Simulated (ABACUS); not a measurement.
# GaAs (F-43m) in ABACUS: notebook, part 2 of 2

ABACUS 3.10.1. Earlier steps stand in the parts before.

### Step 3. Equation of state, rPW86PBE, 21.23 Å³/atom (volume scaled by 0.94)

Input file INPUT:

```
INPUT_PARAMETERS
suffix              GaAs
calculation         scf
basis_type          pw
pseudo_dir          ./
symmetry            1
dft_functional      GGA_X_RPW86+GGA_C_PBE
ecutwfc             84
pseudo_rcut         7
nspin               1
nbands              18
ks_solver           dav
smearing_method     fd
smearing_sigma      0.00367493
scf_thr             1e-08
scf_nmax            100
mixing_type         broyden
mixing_beta         0.7
cal_force           1
cal_stress          1
kpar                4
```

Input file STRU:

```
ATOMIC_SPECIES
As 74.9216 As.upf
Ga 69.7230 Ga.upf

LATTICE_CONSTANT
7.4004690563

LATTICE_VECTORS
0.0000000000 0.7071067812 0.7071067812
0.7071067812 0.0000000000 0.7071067812
0.7071067812 0.7071067812 0.0000000000

ATOMIC_POSITIONS
Cartesian

As
0.0
1
1.0606601718 1.0606601718 1.0606601718 1 1 1

Ga
0.0
1
0.0000000000 0.0000000000 0.0000000000 1 1 1
```

Input file KPT:

```
K_POINTS
0
Gamma
6 6 6 0 0 0
```

Potentials or basis: PseudoDojo NC SR 0.4.1 PBE standard, plane waves.

On the command line:

```
> OMP_NUM_THREADS=1 mpirun -np 4 abacus > log
```

running log:

```text
ABACUS v3.10.1

               Atomic-orbital Based Ab-initio Computation at UStc

 ------------------------------------------------------------------------------------

 READING GENERAL INFORMATION
                           global_out_dir = OUT.GaAs/
                           global_in_card = INPUT
                               pseudo_dir = ./
                              orbital_dir =
                                    DSIZE = 4
                                    GSIZE = 1

 READING UNITCELL INFORMATION
                                    ntype = 2
                  lattice constant (Bohr) = 7.40047
              lattice constant (Angstrom) = 3.91616

 READING ATOM TYPE 1
                               atom label = As
                      L=0, number of zeta = 1
                      L=1, number of zeta = 1
                      L=2, number of zeta = 1
             number of atom for this type = 1

 READING ATOM TYPE 2
                               atom label = Ga
                      L=0, number of zeta = 1
                      L=1, number of zeta = 1
                      L=2, number of zeta = 1
             number of atom for this type = 1

                        TOTAL ATOM NUMBER = 2
CARTESIAN COORDINATES ( UNIT =       7.400469056300 Bohr ).
    atom                   x                   y                   z     mag                  vx                  vy                  vz
tauc_As1            1.0606601718        1.0606601718        1.0606601718  0.0000        0.0000000000        0.0000000000        0.0000000000
tauc_Ga1            0.0000000000        0.0000000000        0.0000000000  0.0000        0.0000000000        0.0000000000        0.0000000000

                          Volume (Bohr^3) = 286.591
                             Volume (A^3) = 42.4684

 Lattice vectors: (Cartesian coordinate: in unit of a_0)
                   +0           +0.707107           +0.707107
            +0.707107                  +0           +0.707107
            +0.707107           +0.707107                  +0
 Reciprocal vectors: (Cartesian coordinate: in unit of 2 pi/a_0)
            -0.707107           +0.707107           +0.707107
            +0.707107           -0.707107           +0.707107
            +0.707107           +0.707107           -0.707107
 The esolver type has been set to : ksdft_pw

                PAO radial cut off (Bohr) = 7

[... 224 lines left out ...]

 PW ALGORITHM --------------- ION=   1  ELEC=   1--------------------------------
 Notice: Threshold on eigenvalues was too large.
 hsover_error=0.28 > DRHO=0.0648495
 Origin diag ethr = 0.01
 New diag ethr = 0.000231605

 Density error is 0.0645618113543
                          Error Threshold = 0.000231605239865
----------------------------------------------------------
     Energy           Rydberg                 eV
----------------------------------------------------------
 E_KohnSham     -365.7822637841      -4976.7230148028
 E_Harris       -365.0438898510      -4966.6769220577
 E_Fermi        0.7178675999         9.7670897681
----------------------------------------------------------
[... 63 lines left out ...]
 Density error is 1.61866263593e-09
                          Error Threshold = 1.52472829975e-10
----------------------------------------------------------
     Energy           Rydberg                 eV
----------------------------------------------------------
 E_KohnSham     -365.7943228510      -4976.8870868258
 E_KS(sigma->0) -365.7943227131      -4976.8870849491
 E_Harris       -365.7943987935      -4976.8881200759
 E_band         -20.1176450650       -273.7146032256
 E_one_elec     -185.6380257532      -2525.7349157144
 E_Hartree      112.5457386472       1531.2633312212
 E_xc           -90.2156669803       -1227.4471198028
 E_Ewald        -202.4863684889      -2754.9683787765
 E_entropy(-TS) -0.0000002759        -0.0000037534
 E_descf        0.0000000000         0.0000000000
 E_exx          0.0000000000         0.0000000000
 E_Fermi        0.7498863997         10.2027278881
----------------------------------------------------------

 charge density convergence is achieved
 final etot is -4976.8870868 eV
 EFERMI = 10.202727888 eV

 STATE ENERGY(eV) AND OCCUPATIONS    NSPIN == 1
 1/4 kpoint (Cartesian) = 0.0000 0.0000 0.0000 (3719 pws)
       1       -25.5469     0.00925926
       2       -25.5469     0.00925926
       3       -25.5469     0.00925926
       4       -25.5362     0.00925926
       5       -25.5362     0.00925926
       6       -5.27129     0.00925926
[... 59 lines left out ...]
       6       -5.37186      0.0370370
[... 10 lines left out ...]
      17        14.4921    2.05046e-39
      18        17.6794    4.23884e-67

------------------------------------------------------------------------------------------
 TOTAL-FORCE (eV/Angstrom)
------------------------------------------------------------------------------------------
                       As1         0.0000000000         0.0000000000         0.0000000000
                       Ga1         0.0000000000         0.0000000000         0.0000000000
------------------------------------------------------------------------------------------

----------------------------------------------------------------
 TOTAL-STRESS (KBAR)
----------------------------------------------------------------
       114.6483901882         0.0000000000        -0.0000000000
        -0.0000000000       114.6483901882         0.0000000000
        -0.0000000000         0.0000000000       114.6483901882
----------------------------------------------------------------
 TOTAL-PRESSURE: 114.648390 KBAR

 --------------------------------------------
 !FINAL_ETOT_IS -4976.8870868258100018 eV
 --------------------------------------------
```

What came out:

| Property | Result |
| --- | --- |
| Free energy | -4976.8871 eV |
| Pressure | 11.5 GPa |
| Band gap on the k mesh | 0.83 eV, direct |

Caveat: the potentials were made for another functional, which shifts forces and pressure.

### Step 4. Equation of state, rPW86PBE, 22.14 Å³/atom (volume scaled by 0.98)

INPUT is that of step 3.

Edit STRU of step 3 so:

```diff
@@ -5,3 +5,3 @@
 LATTICE_CONSTANT
-7.4004690563
+7.5039855270
```

KPT is that of step 3.

On the command line:

```
> OMP_NUM_THREADS=1 mpirun -np 4 abacus > log
```

It converged, with:

```
Free energy            : -4976.9934 eV
Pressure               : 7.5 GPa
Band gap on the k mesh : 0.50 eV, direct
```

Caveat: the potentials were made for another functional, which shifts forces and pressure.

### Step 5. Equation of state, rPW86PBE, 23.04 Å³/atom (volume scaled by 1.02)

INPUT is that of step 4.

Edit STRU of step 4 so:

```diff
@@ -5,3 +5,3 @@
 LATTICE_CONSTANT
-7.5039855270
+7.6047221854
```

KPT is that of step 4.

On the command line:

```
> OMP_NUM_THREADS=1 mpirun -np 4 abacus > log
```

Results (log left out):

- Free energy: -4977.0595 eV
- Pressure: 4.3 GPa
- Band gap on the k mesh: 0.19 eV, direct

Caveat: the potentials were made for another functional, which shifts forces and pressure.

### Step 6. Equation of state, rPW86PBE, 23.94 Å³/atom (volume scaled by 1.06)

INPUT is that of step 5.

Edit STRU of step 5 so:

```diff
@@ -5,3 +5,3 @@
 LATTICE_CONSTANT
-7.6047221854
+7.7028584570
```

KPT is that of step 5.

Potentials or basis: PseudoDojo NC SR 0.4.1 PBE standard, plane waves.

On the command line:

```
> OMP_NUM_THREADS=1 mpirun -np 4 abacus > log
```

Results (log left out):

- Free energy: -4977.0941 eV
- Pressure: 1.8 GPa
- Band gap on the k mesh: none (metal or under the smearing width)

Caveat: the potentials were made for another functional, which shifts forces and pressure.

### Step 7. Equation of state, rPW86PBE

No new run: the results of the series are fitted here.

Results:

| Property | Result |
| --- | --- |
| Equilibrium volume | 24.84 Å³/atom (rough: see the caveat) |
| Bulk modulus | 46 GPa (rough) |

Energy against volume, from the lowest point:
| volume (Å³/atom) | energy (meV/atom) |
| --- | --- |
| 21.234 | 103.50 |
| 22.138 | 50.32 |
| 23.041 | 17.31 |
| 23.945 | 0.00 |

Caveat: the minimum lies near or beyond the end of the volumes run; the potentials were made for another functional, which shifts forces and pressure.

### Step 8. Against experiment

Step 2. Measured gap of GaAs: 1.418 eV (direct; 300 K; “Evidence of valence band perturbations in GaAsN/GaAs(001): A combined variable-angle spectroscopic ellipsometry and modulated photoreflectance investigation”, 2008, arxiv:0805.2212). This calculation gives 0.34 eV (-1.08 eV). So large a miss can be the level of theory's own, or it may mean another phase, state or a wrong row. 3 values of this kind are on record (1.412 to 1.51 eV); this one was drawn at random among those near their median, those with a stated uncertainty first. Spin-orbit coupling on As, Ga is left out. The value is that of rPW86PBE, without temperature or zero-point motion.
